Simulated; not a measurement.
# HfS2: lattice vibrations and screening, part 1 of 2

The task, for HfS2: get the zone-centre modes and read the electric field gradients at the nuclei.

Computed with an electronic-structure code (DFT PBE+D3(BJ), scalar-relativistic, plane waves, PAW, unless a step's input says otherwise).

2 further runs of the same task are left out: 1 that didn't finish, 1 set aside as unsound or not needed.

**Experimental background.**

HfS₂, 1T phase (P-3m1): measured values for comparison with calculation

The lattice constants are a = 3.63 Å and c = 5.86 Å for the bulk crystal, quoted from earlier experiment [1, 2]. They suit a check of the relaxed one-layer cell, where c mainly tests the treatment of interlayer dispersion forces.

For the fundamental gap, which is indirect, the quoted experimental values are 1.96, 1.87 and 1.80 eV [1, 2]. This spread of 0.16 eV limits how finely a computed gap can be judged.

The absorption edge of bulk-like flakes moves by −5.13 meV/kbar under hydrostatic pressure at room temperature [1, 2]. The edge was found by extrapolating the squared absorption to zero, and the slope comes from a linear fit. With the help of calculations, the edge is attributed to the direct transition at Γ [1, 2]. The coefficient should therefore be set beside the computed shift of that transition, not that of the indirect gap.

Raman scattering on bulk crystals grown by vapour transport gives linear pressure coefficients of 2.14 cm⁻¹/GPa for the Eg mode, below the first pressure-driven transition, and 4.36 cm⁻¹/GPa for A1g, both at room temperature [3]. Calculated slopes are best taken from 1T cells relaxed at each pressure.

A refractive index of about 2.5 across the measured visible range was derived from the reflectance of a thick flake [4]. It is a single rough value for the whole range, and the reflectance of about 5.6% quoted with it does not match such an index, so it should not be used to judge a calculation.

Sources

[1] "Stress-Tuned Optical Transitions in Layered 1T-MX2 (M= Hf, Zr, Sn; X= S, Se) Crystals" (2022, arXiv:2210.12074)
[2] "Stress-Tuned Optical Transitions in Layered 1T-MX2 (M=Hf, Zr, Sn; X=S, Se) Crystals" (2022, doi:10.3390/nano12193433)
[3] "Pressure-driven phase transitions in bulk HfS$_2$" (2021, arXiv:2110.10991)
[4] "Strain-engineered inverse charge-funnelling in layered semiconductors" (2018, arXiv:1801.09434)

Compared below:

From “The effect of temperature and excitation energy on Raman scattering in bulk HfS2”, 2022, arxiv:2212.05924, for a bulk crystal of HfS2 at 300 K: Raman line 260.8 cm⁻¹.

How close the calculation comes is told below.

**1. The system as given**

The structure is trigonal, space group P-3m1 (No. 164). The conventional cell has a = 3.606 Å, b = 3.606 Å, c = 5.769 Å, α = 90.00°, β = 90.00°, γ = 120.00°. Around Hf (site symmetry -3m) lie 6 S at 2.54 Å. S (site symmetry 3m) has 3 Hf at 2.54 Å as nearest neighbours.

Coordinates:

```
Hf S
1.0
     3.60605    0.00000    0.00000
    -1.80303    3.12293    0.00000
     0.00000    0.00000    5.76859
Hf S
1 2
Direct
  0.00000 0.00000 0.00000
  0.66667 0.33333 0.74757
  0.33333 0.66667 0.25243
```

It goes back to an entry of the Materials Project.

This cell was relaxed beforehand with the same method: volume 21.65 Å³/atom, gap on the mesh 0.88 eV.

**2. Phonons at the zone centre, without Raman tensors**

Contents of input.yaml:

```yaml
crystal:
  lattice:
    - [3.6060528972, 0.0, 0.0]
    - [-1.8030264486, 3.1229334163, 0.0]
    - [0.0, 0.0, 5.7685914368]
  atoms:
    - { symbol: Hf, position: [0.0, 0.0, 0.0] }
    - { symbol: S, position: [0.6666666667, 0.3333333333, 0.7475704891] }
    - { symbol: S, position: [0.3333333333, 0.6666666667, 0.2524295109] }
basis:
  ecutwfc: 420
kpoints:
  mp_grid: { grid: [9, 9, 6] }
hamiltonian:
  xc: pbe
  dispersion: d3bj
scf:
  occupations: { method: fixed }
output:
  eigenvalues: true
phonons:
  method: dfpt
  dielectric: true
  rigid_motions: translations
  eigenvectors: true
```

Command:

```bash
dft run input.yaml --threads 1 --pin off --max-ram 2560MiB --backend cpu --events-out ev --progress --plain --runs-dir out
```

What it wrote:

```text
Warning: RAYON_NUM_THREADS=1 ignored (pool sized by the plan → 1); use --threads N
Engine: dft, aarch64-unknown-linux-gnu
Pseudopotentials: kind: paw
Pseudopotential: Hf, paw, valence charge 26, recommended cutoff 420 eV (normal), Hf.paw
Pseudopotential: S, paw, valence charge 6, recommended cutoff 420 eV (normal), S.paw
Functional definition: PBE
  parameter kappa = 0.804
  parameter beta = 0.06672455060314922
  exchange = pbe_x(kappa = kappa, mu = beta*pi^2/3)
  correlation = pbe_c(beta = beta)
Crystal: 3 atoms, lattice volume = 64.963 Å³
Basis set: ecut = 420 eV, 1243 PW (Γ), exchange–correlation on 50×50×80 points (8 copies of the dense FFT grid, shifted against one another)
Bands: 23, of which v1, the nominal top of the filled ones, is band 19 counted from 1 (18 counted from 0)
Symmetry: 12 space group operations
k-points: 140 of 486 (irreducible under 2 space group operations, time reversal used)
Non-local potential: Hf, projectors of the file, l = 0: 3, l = 1: 2, l = 2: 2, l = 3: 3
Non-local potential: S, projectors of the file, l = 0: 2, l = 1: 2, l = 2: 2
PAW form: soft (Blöchl's): semilocal exchange-correlation on the pseudo side does not see the compensation charge
PAW one-centre angular grid: Hf, 590 points (default); XC on 64 Gauss nodes
PAW one-centre angular grid: S, 110 points (default); XC on 64 Gauss nodes
Initial density: superposition of atomic densities (neutral atoms: chi_scale 0, normalization atom), corrected by the library's trained network
Initial wavefunctions: pseudopotential atomic-orbital guess
Functional: x = pbe(κ = 0.804, μ = 0.2195149727645171), c = pbe(β = 0.06672455060314922)
SCF iter   1: F=—  HF=-17531.163481 eV  |F-HF|=—  |Δ(HF+E_count)|=         —  Δρ=1.40e-3  dr2=5.38e-4  ethr=1.77e-3  ⟨swp⟩=5.0  Hψ=12115  notcnv=0  defer=263
preconditioner: auto → Resta (q_TF=auto, 2.495 Å⁻¹)  ε∞=5.6  [insulator: Δε(μ)=0.886 eV  Ē_g=11.755 eV  n_scr=22 (ndim 8)  ℏωp=25.2 eV  f_vac=0.046  ε∞_Penn≈5.6]
SCF iter   2: F=—  HF=-17531.163162 eV  |F-HF|=—  |Δ(HF+E_count)|=   3.19e-4  Δρ=8.46e-4  dr2=2.29e-4  ethr=1.42e-6  ⟨swp⟩=2.8  Hψ=7539  notcnv=0  defer=276
SCF iter   3: F=—  HF=-17531.163492 eV  |F-HF|=—  |Δ(HF+E_count)|=   3.29e-4  Δρ=1.98e-4  dr2=8.17e-5  ethr=6.03e-7  ⟨swp⟩=2.0  Hψ=5096  notcnv=0  defer=275
SCF iter   4: F=—  HF=-17531.163480 eV  |F-HF|=—  |Δ(HF+E_count)|=   1.14e-5  Δρ=8.96e-5  dr2=1.55e-5  ethr=2.15e-7  ⟨swp⟩=2.0  Hψ=3579  notcnv=0
SCF iter   5: F=—  HF=-17531.163480 eV  |F-HF|=—  |Δ(HF+E_count)|=   3.25e-7  Δρ=3.61e-5  dr2=1.21e-6  ethr=4.08e-8  ⟨swp⟩=2.0  Hψ=4060  notcnv=0
SCF iter   6: F=—  HF=-17531.163480 eV  |F-HF|=—  |Δ(HF+E_count)|=   2.60e-7  Δρ=1.63e-5  dr2=1.70e-7  ethr=3.19e-9  ⟨swp⟩=2.0  Hψ=5880  notcnv=0
SCF iter   7: F=—  HF=-17531.163480 eV  |F-HF|=—  |Δ(HF+E_count)|=   7.43e-8  Δρ=8.44e-6  dr2=6.47e-8  ethr=4.47e-10  ⟨swp⟩=2.0  Hψ=5868  notcnv=0
SCF iter   8: F=—  HF=-17531.163480 eV  |F-HF|=—  |Δ(HF+E_count)|=   6.49e-8  Δρ=1.86e-6  dr2=3.24e-9  ethr=1.70e-10  ⟨swp⟩=2.4  Hψ=5185  notcnv=0
SCF iter   9: F=—  HF=-17531.163480 eV  |F-HF|=—  |Δ(HF+E_count)|=   4.52e-9  Δρ=4.38e-7  dr2=2.61e-10  ethr=8.52e-12  ⟨swp⟩=2.0  Hψ=4860  notcnv=0
SCF iter  10: F=-17531.163480 eV  HF=-17531.163480 eV  |F-HF|=3.64e-12  |Δ(HF+E_count)|=  8.73e-11  Δρ=6.92e-8  dr2=3.33e-12  ethr=1.00e-12  ⟨swp⟩=7.0  Hψ=18283  notcnv=0
SCF 1 converged in 10 iterations: F = -17531.163480 eV  dr2 = 3.33e-12
NSCF: frozen V_eff on 4 k-points
DFPT response loops at Γ: preconditioner auto → Resta (q_TF=auto, 2.495 Å⁻¹)  ε∞=8.2 (no band partly filled); β = 1.00, the filter's whole step (`scf.mixing.beta` (0.50) is not read by the response loops at its default; to damp them type it under 1.00, their step now; it binds the ground state too); Broyden in place of MSR1
── the response to a field inside a basis, on 12×12×8 k-points: an SCF that follows is theirs, and a resumed run solves both again ──
Bands: 20, of which v1, the nominal top of the filled ones, is band 19 counted from 1 (18 counted from 0)
k-points: 312 of 1152 (irreducible under 4 space group operations)
Initial density: handed on by an earlier stage of this run
Initial wavefunctions: pseudopotential atomic-orbital guess (no wavefunctions were taken with the density)
Eigensolver: Dense (312 Hₖ)
SCF iter   1: F=—  HF=-17531.159985 eV  |F-HF|=—  |Δ(HF+E_count)|=         —  Δρ=1.36e-4  dr2=4.79e-6  ethr=1.00e-1
preconditioner: auto → Resta (q_TF=auto, 2.495 Å⁻¹)  ε∞=7.3  [insulator: Δε(μ)=0.938 eV  Ē_g=10.022 eV  n_scr=22 (ndim 8)  ℏωp=25.2 eV  f_vac=0.045  ε∞_Penn≈7.3]
SCF iter   2: F=—  HF=-17531.159984 eV  |F-HF|=—  |Δ(HF+E_count)|=   7.29e-7  Δρ=7.97e-5  dr2=1.96e-6  ethr=1.26e-8
SCF iter   3: F=—  HF=-17531.159985 eV  |F-HF|=—  |Δ(HF+E_count)|=   4.26e-7  Δρ=3.93e-5  dr2=2.62e-7  ethr=5.16e-9
SCF iter   4: F=-17531.159985 eV  HF=-17531.159985 eV  |F-HF|=1.69e-8  |Δ(HF+E_count)|=   2.34e-7  Δρ=9.72e-6  dr2=2.11e-8  ethr=6.89e-10
SCF 1 converged in 4 iterations: F = -17531.159985 eV  dr2 = 2.11e-8
DFPT response loops at Γ: preconditioner auto → Resta (q_TF=auto, 2.495 Å⁻¹)  ε∞=8.0 (no band partly filled); β = 1.00, the filter's whole step (`scf.mixing.beta` (0.50) is not read by the response loops at its default; to damp them type it under 1.00, their step now; it binds the ground state too); Broyden in place of MSR1
WARN: field response: ε∞ stands inside a basis, on 12×12×8 points; the force constants stand on the 9×9×6 k-mesh, whose period is 13.21 times the interband length at k = (0.0000, 0.4444, 0.0000), direct gap 2.513 eV, under 14: take them and everything formed from them as unconverged, and compare with a denser kpoints.mp_grid
SCF converged after 10 iterations
Free energy (F): -17531.163480 eV
Harris-Foulkes:  -17531.163480 eV  (|F-HF|=3.64e-12)
Internal energy: -17531.163480 eV  (E = F + TS)
E sigma→0 (E₀):  -17531.163480 eV
Fermi energy:    9.661696 eV
--- Per-component energies (eV) ---
  E_band       = -190.596083
  E_kinetic    = 635.151125
  E_local      = -8014.026861  (includes V_loc(G=0)·N_el)
  E_nonlocal   = -1186.765297
  E_hartree    = 3700.676431
  E_xc         = -494.424351
  E_vxc        = -441.243188  (∫ρ·V_xc dr)
  E_paw        = -8127.522464  (= ΣΔE_a)
  E_vpaw       = 1414.935215  (= ΣTr[D̂ρ^β])
  E_aug_tail   = 0.000002  (compensation charges beyond the density's cutoff)
  E_ewald      = -4043.229678
  E_disp       = -1.022386  (pairwise vdW)
  E_smearing   = -0.000000  (= −TS)
  E_closure    = -0.000000  (closes the sum)
  Σ components = -17531.163480   (vs F -17531.163480, Δ=0.00e0)
--- Band table (eV; the first three rows and the last of 140) ---
  k-point 0: bands = ["-52.4545", "-21.1461", "-21.0306", "-21.0306", "-3.6883", "-2.5853", "-2.4122", "-2.3931", "-2.3931", "-2.3833", "-2.3833", "-2.3722", "-1.6850", "4.5841", "6.7540", "6.7540", "9.4849", "9.4849", "9.6617", "11.5128", "11.5128", "12.0662", "14.8208"]
  k-point 1: bands = ["-52.4545", "-21.1462", "-21.0306", "-21.0306", "-3.6276", "-2.6036", "-2.4122", "-2.3932", "-2.3932", "-2.3833", "-2.3833", "-2.3722", "-1.7819", "4.8272", "6.7674", "6.7674", "9.1578", "9.4391", "9.4391", "11.4988", "11.4988", "12.2044", "14.9462"]
  k-point 2: bands = ["-52.4545", "-21.1464", "-21.0306", "-21.0306", "-3.4779", "-2.6670", "-2.4122", "-2.3932", "-2.3932", "-2.3832", "-2.3832", "-2.3722", "-1.9711", "5.4411", "6.7950", "6.7950", "8.1788", "9.3494", "9.3494", "11.4705", "11.4705", "12.3382", "15.2173"]
  k-point 139: bands = ["-52.4481", "-21.1905", "-21.1107", "-21.0993", "-2.5686", "-2.5389", "-2.4020", "-2.3960", "-2.3911", "-2.3878", "-2.3781", "-2.1009", "-2.0185", "5.3793", "5.5665", "7.0163", "7.2563", "7.5626", "8.3633", "12.0208", "12.1059", "13.6676", "14.8783"]
--- Phonons (Γ-DFPT): 4 representative perturbations + reference, on 140 of 486 k-points (Σ response iterations 15) ---
  k mesh reduced under 2 symmetry operations, with k and −k counted as one. Each operation leaves every solved perturbation unchanged. A smaller set is not considered because the run solves the response to a homogeneous field
  ASR residual: 4.050e-5 → 0.000e0 eV/Å²; symmetrization residual: 8.871e-5 eV/Å²
  pairwise dispersion correction: d3bj (s6 = 1.0, s8 = 0.7875, a1 = 0.4289, a2_bohr = 4.4407), with the weights of each atom's references fixed at the reference crystal's, and the forces and stress that the weights' published response gives there kept as a pressure on the atom's counted neighbours (hamiltonian.dispersion)
  ASR residual per site (eV/Å²): 4.05e-5 2.74e-5 2.74e-5
  Γ frequencies (cm⁻¹): 0.00 0.00 0.00 150.43 150.43 257.12 257.12 304.42 330.93
  ε∞ (high-frequency dielectric tensor):
       10.656338    -0.000000     0.000000
       -0.000000    10.656338    -0.000000
        0.000000    -0.000000     5.791479
  ε⁰ (static dielectric tensor: ions relaxed, cell fixed):
       42.448601    -0.000000     0.000000
       -0.000000    42.448601     0.000000
        0.000000     0.000000     6.479443
  ε⁰ − ε∞ (ionic part):
       31.792263    -0.000000     0.000000
       -0.000000    31.792263     0.000000
        0.000000     0.000000     0.687964
  softest optical mode at Γ: 150.43 cm⁻¹; the repairs (sum rule, projections) moved no ω² at Γ by more than (2.65 cm⁻¹)²
  Born effective charges Z* (e; rows j = field, columns β = displacement):
    site 0:
         6.69380   -0.00000    0.00000
        -0.00000    6.69380   -0.00000
         0.00000   -0.00000    1.99264
    site 1:
        -3.34690    0.00000   -0.00000
         0.00000   -3.34690    0.00000
        -0.00000    0.00000   -0.99632
    site 2:
        -3.34690    0.00000   -0.00000
         0.00000   -3.34690    0.00000
        -0.00000    0.00000   -0.99632
  Z* charge neutrality: 3.936e-3 e pre-enforcement
  solved inside a basis spanned on kpoints, on 12×12×8 k-points, its susceptibility summed on 16×16×8: ε∞ is read to err by 4.1e-2, Z* by 4.8e-2 e (field_mesh: kpoints solves on kpoints); Z* is corrected for what the basis lacks
  optical modes at Γ without the LO–TO term, one row a degenerate level:
      ω (cm⁻¹)  modes    IR ((D/Å)²/amu)
        150.43      2            43.8269
        257.12      2             0.0000
        304.42      1             1.9419
        330.93      1             0.0000
  optical modes at Γ + LO–TO along q̂ = [1.0000, 0.0000, 0.0000]:
      ω (cm⁻¹)  modes    IR ((D/Å)²/amu)
        150.43      1            21.9135
        257.12      2             0.0000
        300.24      1            21.9135
        304.42      1             1.9419
        330.93      1             0.0000
  optical modes at Γ + LO–TO along q̂ = [0.0000, 1.0000, 0.0000]:
      ω (cm⁻¹)  modes    IR ((D/Å)²/amu)
        150.43      1            21.9135
        257.12      2             0.0000
        300.24      1            21.9135
        304.42      1             1.9419
        330.93      1             0.0000
  optical modes at Γ + LO–TO along q̂ = [0.0000, 0.0000, 1.0000]:
      ω (cm⁻¹)  modes    IR ((D/Å)²/amu)
        150.43      2            43.8269
        257.12      2             0.0000
        322.00      1             1.9419
        330.93      1             0.0000
```

It took 6.8 min on 1 thread of an Arm CPU, shared host; peak memory 1.5 GiB.

The optical modes at Γ, the three translations left out and without the macroscopic field of LO modes (i: imaginary):

```csv
cm⁻¹,modes,IR intensity ((D/Å)²/amu)
150,2,43.83
257,2,0.00
304,1,1.94
331,1,0.00
```

Displacements in the lowest optical mode (150 cm⁻¹), eigenvector over the root of the mass, scaled so that the longest move is 1. It is one member of a degenerate level, so its direction within the level is arbitrary.

```csv
atom,x,y,z
Hf1,0.00,-0.36,0.00
S2,0.00,1.00,0.00
S3,0.00,1.00,0.00
```

Displacements in the highest mode (331 cm⁻¹), eigenvector over the root of the mass, scaled so that the longest move is 1.

```csv
atom,x,y,z
Hf1,0.00,0.00,0.00
S2,0.00,0.00,1.00
S3,0.00,0.00,-1.00
```

Born effective charges (e), diagonal parts, one row a distinct site:

| atom | Z*xx | Z*yy | Z*zz | mean |
| --- | --- | --- | --- | --- |
| Hf1 | 6.69 | 6.69 | 1.99 | 5.13 |
| S2 | -3.35 | -3.35 | -1.00 | -2.56 |

Each polar mode adds Δε = (4.92064×10⁷/V)·S/ν² along x (S its oscillator strength in e²/amu, ν in cm⁻¹, V = 64.96 Å³):

```
ν (cm⁻¹)    S_xx     Δε
   150.4  0.9498  31.79
```

The sum is 31.79; with ε∞,xx = 10.66 that makes 42.45, and the run's static tensor has 42.45.

For a wave vector along x the longitudinal modes lie at 300 cm⁻¹. The Lyddane–Sachs–Teller product Π(ν_LO/ν_TO)² = 3.98 matches ε0/ε∞ = 3.98.

(Continued in part 2 of 2.)
